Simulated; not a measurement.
**AgI, one cell by several methods**

```yaml
crystal:
  lattice:
    - [0.00000, 3.03350, 2.94250]
    - [3.03350, 0.00000, 2.94250]
    - [3.03350, 3.03350, 0.00000]
  atoms:
    - { symbol: Ag, position: [0.00000, 0.00000, 0.00000] }
    - { symbol: I, position: [0.50000, 0.50000, 0.50000] }
```

Atom numbers follow the list: Ag1, I2.

The cell is COD entry 1509386, as deposited and not checked against the literature; nothing was relaxed. The listed cell was then made from it by scaling, straining or moving an atom.

Spin–orbit coupling is left out, though it moves levels of the heavy atoms by tenths of an eV or more.

All numbers are computed: DFT, PBE, PAW with the program's default frozen-core files, scalar-relativistic; DFT, PBE, all-electron PAW with datasets made for the crystal, scalar-relativistic; DFT, PBE, all-electron LAPW, scalar-relativistic.

For PAW: a Γ-centred 8×8×8 k mesh, Fermi–Dirac smearing of 0.02 eV, cutoff 420 eV, no spin polarisation. The crystal-made all-electron datasets (AE datasets) take a cutoff of 240 eV at this cell. LAPW targets a basis error of 0.25 meV/atom. The runs share mesh, smearing and spin set-up. Plane-wave (PAW) pressures include the program's estimate of the Pulay term.

Stress and pressure are positive in compression.

Spin–orbit coupling is left out, which moves gradients at and beside heavy atoms by some per cent and at worst by a factor of two.

```tsv
quantity	PAW	AE datasets	LAPW
pressure (GPa)	3.30	3.31	3.31
stress xx (GPa)	2.81	2.82	2.82
stress zz (GPa)	4.28	4.28	4.28
band gap (eV)	0.362	0.363	0.363
field gradient Vzz at Ag1 (10²¹ V/m²)	-1.40	-1.40	–
field gradient Vzz at I2 (10²¹ V/m²)	4.47	4.46	–
```

PAW's pressure differs from the LAPW value by about 0.01 GPa or less.

Timing: 3 timed runs behind this (inputs of 2 atoms) took 6.6 to 29 s of wall time each, on one thread of Arm Neoverse V1. Launch command: `dft run input.yaml --threads 1 --pin off --max-ram 3072MiB --backend cpu --events-out ev --progress --plain --runs-dir out`. The hosts were shared with other jobs. The program was a development build.
